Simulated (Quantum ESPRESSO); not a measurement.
Crystal: YbP.

```xyz
2
Lattice="0.0000 2.7757 2.7757 2.7757 0.0000 2.7757 2.7757 2.7757 0.0000" Properties=species:S:1:pos:R:3 pbc="T T T"
Yb    2.7757    2.7757    2.7757
P     0.0000    0.0000    0.0000
```

* Program: Quantum ESPRESSO 7.5
* Task: single point
* Functional: PBEsol
* Potentials or basis: SSSP 1.3 efficiency PBE
* Cutoff: 748 eV
* Density cutoff: 5987 eV
* k mesh: 8 × 8 × 8
* Occupations: fermi-dirac, width 0.05 eV
* Spin: collinear spin, ferromagnetic start
* Starting moments: [1.0, 0.0] μB

On this cell: pressure -1.5 GPa; largest force zero by symmetry; net moment 0.09 μB per cell; site moments Yb +0.08; P +0.00 μB; band gap on the k mesh none (metal or under the smearing width).

The same run follows on a disturbed copy (atoms moved at random, drawn with an rms of 0.05 Å):

```
CELL_PARAMETERS angstrom
0.00000 2.77575 2.77575
2.77575 0.00000 2.77575
2.77575 2.77575 0.00000
ATOMIC_POSITIONS crystal
Yb 0.49115 0.49913 0.49868
P 0.99416 0.99149 0.01357
```

**Question.** What changes?

**Answer.** The energy (extrapolated to zero smearing) moves by +4.5 meV/atom; pressure -1.5 GPa; largest force 0.328 eV/Å; net moment 0.07 μB per cell; site moments Yb +0.06; P +0.00 μB; band gap on the k mesh none (metal or under the smearing width).

Forces on the atoms (eV/Å):
```
Yb   0.119  0.296 -0.076
P   -0.119 -0.296  0.076
```

Stress tensor (GPa, compression positive):
```
-1.53 -0.04  0.01
-0.04 -1.29  0.02
 0.01  0.02 -1.56
```

Caveats: the potentials were made for another functional, which shifts forces and pressure; spin-orbit coupling is left out, which moves the levels of the heavy elements; without U or exact exchange the f levels are misplaced, which can close gaps and shift moments and volumes.

Run times: of two timed runs behind this (PBEsol single point; inputs of 2 atoms), the shorter took 91 s of wall time and the longer 4.4 min, on 2 MPI ranks of Intel Xeon Platinum 8559C (Emerald Rapids). Launch command of the longer: `OMP_NUM_THREADS=1 mpirun -n 2 pw.x -nk 2 -in pw.in > pw.out`. The hosts were shared with other jobs.
